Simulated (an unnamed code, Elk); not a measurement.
# ThTe: Fourier components of the all-electron density

```yaml
crystal:
  lattice:
    - [3.82700, 0.00000, 0.00000]
    - [0.00000, 3.82700, 0.00000]
    - [0.00000, 0.00000, 3.82700]
  atoms:
    - { symbol: Th, position: [0.00000, 0.00000, 0.00000] }
    - { symbol: Te, position: [0.50000, 0.50000, 0.50000] }
```

Atoms are numbered in the order listed.

The cell is COD entry 9008792, as deposited and not checked against the literature; nothing was relaxed.

Spin–orbit coupling is left out, though it moves levels of the heavy atoms by tenths of an eV or more.

The calculation used DFT, PBE, all-electron APW+lo, Dirac cores, scalar-relativistic bands in Elk 11.2.3 with local patches.

The runs use a Γ-centred 9×9×9 k mesh, Fermi–Dirac smearing of 0.0816 eV, R·Kmax = 8 on the mean sphere radius, lmax = 10, no spin polarisation; local orbitals for empty d or f shells were added to the species files; the unnamed code's LAPW agrees with Elk's plain run of this crystal in finding no gap (where the two part, Elk's levels and gaps are left out).

|F| is in electrons for the cell listed above (2 atoms), for atoms at rest (no thermal factor, no anomalous dispersion); h k l refer to that cell's reciprocal vectors, one member of each set of equal d and |F|.

```
  h k l  count   d (Å)  sin θ/λ (1/Å)  F modulus (e)
  1 0 0      6  3.8270          0.131              ?
 1 -1 0     12  2.7061          0.185         118.80
  1 1 1      8  2.2095          0.226          32.62
  0 0 2      6  1.9135          0.261         108.07
  1 2 0     24  1.7115          0.292          31.18
 1 -2 1     24  1.5624          0.320              ?
 0 2 -2     12  1.3530          0.370          94.88
  0 3 0      6  1.2757          0.392          28.93
 1 -2 2     24  1.2757          0.392          28.79
  3 1 0     24  1.2102          0.413              ?
 1 -3 1     24  1.1539          0.433          28.05
2 -2 -2      8  1.1048          0.453          86.19
```

Task: Fill in the row 1 -2 1.

Result: |F| = 100.55 e.

Task: Fill in the row 1 0 0.

Result: |F| = 34.96 e.

Task: Fill in the row 3 1 0.

Result: |F| = 90.22 e.

Task: What is F(000)?

Result: The number of electrons in the cell, 142.

Wall time of the runs with 2 atoms in the input: unnamed code, 10 s on one thread (processor not recorded). The times give a sense of scale. Some hosts were shared, so the times are rough. The unnamed code was a development build.
